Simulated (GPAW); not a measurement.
# Al3Cu (Pm-3m) in GPAW: further runs, part 2 of 2

GPAW 26.7.0. Earlier steps stand in the parts before.

## (3) Relaxation of cell and atoms, PBEsol, target pressure 2 GPa, at which the enthalpy is minimised

run.py

```python
from ase import Atoms
from ase.filters import FrechetCellFilter
from ase.io import write
from ase.optimize import BFGS
from ase.units import GPa
from gpaw import GPAW, PW, setup_paths

setup_paths.insert(0, '.')

atoms = Atoms(['Cu', 'Al', 'Al', 'Al'],
              cell=[[3.924151, 0.0, 0.0],
                    [0.0, 3.924151, 0.0],
                    [0.0, 0.0, 3.924151]],
              scaled_positions=[[0.0, 0.0, 0.0],
                                [0.5, 0.5, 0.0],
                                [0.5, 0.0, 0.5],
                                [0.0, 0.5, 0.5]],
              pbc=True)

calc = GPAW(mode=PW(600),
            xc='PBEsol',
            kpts={'size': (7, 7, 7), 'gamma': True},
            occupations={'name': 'fermi-dirac', 'width': 0.05},
            nbands=22,
            convergence={'density': 1e-05, 'forces': 0.0001},
            maxiter=150,
            txt='gpaw.txt')
atoms.calc = calc
opt = BFGS(FrechetCellFilter(atoms, scalar_pressure=2 * GPa), trajectory='relax.traj', logfile='-')
done = opt.run(fmax=0.02, steps=60)
calc.write('gs.gpw')
write('result.traj', atoms)
print('Converged:', done)
print('Cell:', atoms.cell.cellpar().round(4))
print('Volume:', round(atoms.get_volume(), 4))
print(atoms.get_scaled_positions().round(5))
```

Potentials or basis: PAW data sets generated in the run's folder for this functional, pw.

Run with:

```console
gpaw-setup -f PBEsol Al Cu
OMP_NUM_THREADS=1 python run.py
```

gpaw.txt:

```text
__  _  _
 | _ |_)|_||  |
 |__||  | ||/\| - 26.7.0

Input parameters:
  mode=PW(ecut=600.0),
  convergence={'density': 1e-05, 'forces': 0.0001},
  kpts=MonkhorstPack(size=(7, 7, 7), gamma=True),
  maxiter=150,
  nbands=22,
  occupations=Occupations(name='fermi-dirac', width=0.05),
  xc=XC(name='PBEsol')

Diagonalizing LCAO Hamiltonian
Converting LCAO to pw mode
   .---------.
  /|         |
 * |         |
 |Al         |
 | |         |
 | .--Al-----.
 |/    Al   /
 Cu--------*

Atoms  # Å, Bohr magnetons
|   | symbol |        x |        y |        z |    initial magnetic moments |
|---|--------|----------|----------|----------|-----------------------------|
| 0 |     Cu | 0.000000 | 0.000000 | 0.000000 | ( 0.0000,  0.0000,  0.0000) |
| 1 |     Al | 1.962076 | 1.962076 | 0.000000 | ( 0.0000,  0.0000,  0.0000) |
| 2 |     Al | 1.962076 | 0.000000 | 1.962076 | ( 0.0000,  0.0000,  0.0000) |
| 3 |     Al | 0.000000 | 1.962076 | 1.962076 | ( 0.0000,  0.0000,  0.0000) |

Unit cell  # Å
| periodic |        x |        y |        z |  lengths |    angles |
|----------|----------|----------|----------|----------|-----------|
|      yes | 3.924151 | 0.000000 | 0.000000 | 3.924151 | 90.000000 |
|      yes | 0.000000 | 3.924151 | 0.000000 | 3.924151 | 90.000000 |
|      yes | 0.000000 | 0.000000 | 3.924151 | 3.924151 | 90.000000 |

Number of symmetries: 48
Symmetry operations  # r_c * U_cc + t_c -> r_c
|    | kind |            matrix            |
|----|------|------------------------------|
|  0 |  E   |  1, 0, 0,  0, 1, 0,  0, 0, 1 |
|  1 |  σ   |  1, 0, 0,  0, 1, 0,  0, 0,-1 |
|  2 |  σ   |  1, 0, 0,  0, 0, 1,  0, 1, 0 |
|  3 |  C4  |  1, 0, 0,  0, 0, 1,  0,-1, 0 |
|  4 |  C4  |  1, 0, 0,  0, 0,-1,  0, 1, 0 |
|  5 |  σ   |  1, 0, 0,  0, 0,-1,  0,-1, 0 |
|  6 |  σ   |  1, 0, 0,  0,-1, 0,  0, 0, 1 |
|  7 |  C2  |  1, 0, 0,  0,-1, 0,  0, 0,-1 |
|  8 |  σ   |  0, 1, 0,  1, 0, 0,  0, 0, 1 |
[... 244 lines left out ...]
Forces  # eV/Ang
|        x |        y |        z |
|----------|----------|----------|
|  0.00000 |  0.00000 |  0.00000 |  # Cu   0
|  0.00000 |  0.00000 | -0.00000 |  # Al   1
| -0.00000 | -0.00000 |  0.00000 |  # Al   2
| -0.00000 | -0.00000 | -0.00000 |  # Al   3

Interpolating wave functions to new cell

         Al
            Al
              Al
       Cu

Atoms  # Å, Bohr magnetons
|   | symbol |         x |         y |         z |    initial magnetic moments |
|---|--------|-----------|-----------|-----------|-----------------------------|
| 0 |     Cu |  0.000000 |  0.000000 |  0.000000 | ( 0.0000,  0.0000,  0.0000) |
| 1 |     Al |  1.959402 |  1.959402 | -0.000000 | ( 0.0000,  0.0000,  0.0000) |
| 2 |     Al |  1.959402 | -0.000000 |  1.959402 | ( 0.0000,  0.0000,  0.0000) |
| 3 |     Al | -0.000000 |  1.959402 |  1.959402 | ( 0.0000,  0.0000,  0.0000) |

Unit cell  # Å
| periodic |         x |         y |        z |  lengths |    angles |
|----------|-----------|-----------|----------|----------|-----------|
|      yes |  3.918804 | -0.000000 | 0.000000 | 3.918804 | 90.000000 |
|      yes | -0.000000 |  3.918804 | 0.000000 | 3.918804 | 90.000000 |
|      yes |  0.000000 |  0.000000 | 3.918804 | 3.918804 | 90.000000 |

Number of symmetries: 48
Symmetry operations  # r_c * U_cc + t_c -> r_c
|    | kind |            matrix            |
|----|------|------------------------------|
|  0 |  E   |  1, 0, 0,  0, 1, 0,  0, 0, 1 |
|  1 |  σ   |  1, 0, 0,  0, 1, 0,  0, 0,-1 |
|  2 |  σ   |  1, 0, 0,  0, 0, 1,  0, 1, 0 |
|  3 |  C4  |  1, 0, 0,  0, 0, 1,  0,-1, 0 |
|  4 |  C4  |  1, 0, 0,  0, 0,-1,  0, 1, 0 |
|  5 |  σ   |  1, 0, 0,  0, 0,-1,  0,-1, 0 |
|  6 |  σ   |  1, 0, 0,  0,-1, 0,  0, 0, 1 |
|  7 |  C2  |  1, 0, 0,  0,-1, 0,  0, 0,-1 |
|  8 |  σ   |  0, 1, 0,  1, 0, 0,  0, 0, 1 |
[... 232 lines left out ...]
Stress tensor  # eV/Ang^3
|        x |        y |        z |
|----------|----------|----------|
| 0.010417 | 0.000000 | 0.000000 |
| 0.000000 | 0.010417 | 0.000000 |
| 0.000000 | 0.000000 | 0.010417 |

Forces  # eV/Ang
|       x |       y |       z |
|---------|---------|---------|
| 0.00000 | 0.00000 | 0.00000 |  # Cu   0
| 0.00000 | 0.00000 | 0.00000 |  # Al   1
| 0.00000 | 0.00000 | 0.00000 |  # Al   2
| 0.00000 | 0.00000 | 0.00000 |  # Al   3

Interpolating wave functions to new cell

         Al
            Al
              Al
       Cu

Atoms  # Å, Bohr magnetons
|   | symbol |        x |        y |         z |    initial magnetic moments |
|---|--------|----------|----------|-----------|-----------------------------|
| 0 |     Cu | 0.000000 | 0.000000 |  0.000000 | ( 0.0000,  0.0000,  0.0000) |
| 1 |     Al | 1.934866 | 1.934866 | -0.000000 | ( 0.0000,  0.0000,  0.0000) |
| 2 |     Al | 1.934866 | 0.000000 |  1.934866 | ( 0.0000,  0.0000,  0.0000) |
| 3 |     Al | 0.000000 | 1.934866 |  1.934866 | ( 0.0000,  0.0000,  0.0000) |

Unit cell  # Å
| periodic |        x |        y |        z |  lengths |    angles |
|----------|----------|----------|----------|----------|-----------|
|      yes | 3.869732 | 0.000000 | 0.000000 | 3.869732 | 90.000000 |
|      yes | 0.000000 | 3.869732 | 0.000000 | 3.869732 | 90.000000 |
|      yes | 0.000000 | 0.000000 | 3.869732 | 3.869732 | 90.000000 |

Number of symmetries: 48
Symmetry operations  # r_c * U_cc + t_c -> r_c
|    | kind |            matrix            |
|----|------|------------------------------|
|  0 |  E   |  1, 0, 0,  0, 1, 0,  0, 0, 1 |
|  1 |  σ   |  1, 0, 0,  0, 1, 0,  0, 0,-1 |
|  2 |  σ   |  1, 0, 0,  0, 0, 1,  0, 1, 0 |
|  3 |  C4  |  1, 0, 0,  0, 0, 1,  0,-1, 0 |
|  4 |  C4  |  1, 0, 0,  0, 0,-1,  0, 1, 0 |
|  5 |  σ   |  1, 0, 0,  0, 0,-1,  0,-1, 0 |
|  6 |  σ   |  1, 0, 0,  0,-1, 0,  0, 0, 1 |
|  7 |  C2  |  1, 0, 0,  0,-1, 0,  0, 0,-1 |
|  8 |  σ   |  0, 1, 0,  1, 0, 0,  0, 0, 1 |
[... 230 lines left out ...]
No gap
No difference between direct/indirect transitions

Stress tensor  # eV/Ang^3
|         x |         y |         z |
|-----------|-----------|-----------|
| -0.013669 |  0.000000 |  0.000000 |
|  0.000000 | -0.013669 |  0.000000 |
|  0.000000 |  0.000000 | -0.013669 |

Forces  # eV/Ang
|        x |        y |        z |
|----------|----------|----------|
|  0.00000 |  0.00000 | -0.00000 |  # Cu   0
| -0.00000 |  0.00000 | -0.00000 |  # Al   1
| -0.00000 | -0.00000 |  0.00000 |  # Al   2
|  0.00000 | -0.00000 |  0.00000 |  # Al   3

# Writing to gs.gpw (mode='')
```

stdout:

```text
Step          Energy          fmax
BFGS:    0      -15.875984        0.381820
BFGS:    1      -15.881852        0.344536
BFGS:    2      -15.906334        0.017189
Converged: True
Cell: [ 3.8697  3.8697  3.8697 90.     90.     90.    ]
Volume: 57.9486
[[0.  0.  0. ]
 [0.5 0.5 0. ]
 [0.5 0.  0.5]
 [0.  0.5 0.5]]
```

Run time: 70 s. Hardware: 1 thread of Intel Xeon Platinum 8259CL at 2.50GHz (Skylake/Cascade Lake), shared host; peak memory 0.19 GiB.

Results:

```
Free energy                                            : -16.6297 eV
Relaxed volume                                         : 14.49 Å³/atom
Relaxed cell                                           : a = 3.870 Å, b = 3.870 Å, c = 3.870 Å, α = 90.00°, β = 90.00°, γ = 90.00°
Space group after relaxing (to 0.05 Å)                 : Pm-3m (No. 221)
Energy change on relaxing (the enthalpy is what falls) : -0.0 meV/atom
Ionic steps                                            : 3
Pressure after relaxing                                : 2.2 GPa
Band gap on the k mesh                                 : none (metal or under the smearing width)
```

Final structure:
```xyz
4
Lattice="3.8697 0.0000 0.0000 0.0000 3.8697 0.0000 0.0000 0.0000 3.8697" Properties=species:S:1:pos:R:3 pbc="T T T"
Cu    0.0000    0.0000    0.0000
Al    1.9349    1.9349    0.0000
Al    1.9349    0.0000    1.9349
Al    0.0000    1.9349    1.9349
```

Levels at points of the mesh, in eV from the Fermi level:
| k point | band 6 | band 7 | band 8 | band 9 | band 10 | band 11 | band 12 | band 13 | band 14 | band 15 |
| --- | --- | --- | --- | --- | --- | --- | --- | --- | --- | --- |
| (0.00, 0.00, 0.00) | -3.61 | -2.39 | -2.39 | -2.39 | -0.54 | 0.64 | 0.64 | 6.68 | 6.68 | 6.68 |

Caveat: with these Cu and Au data sets, volumes or pressures lay over 1.5 % or 2 GPa off other programs in two to four cells of ten; the real-space grid changes only in steps as the cell moves.
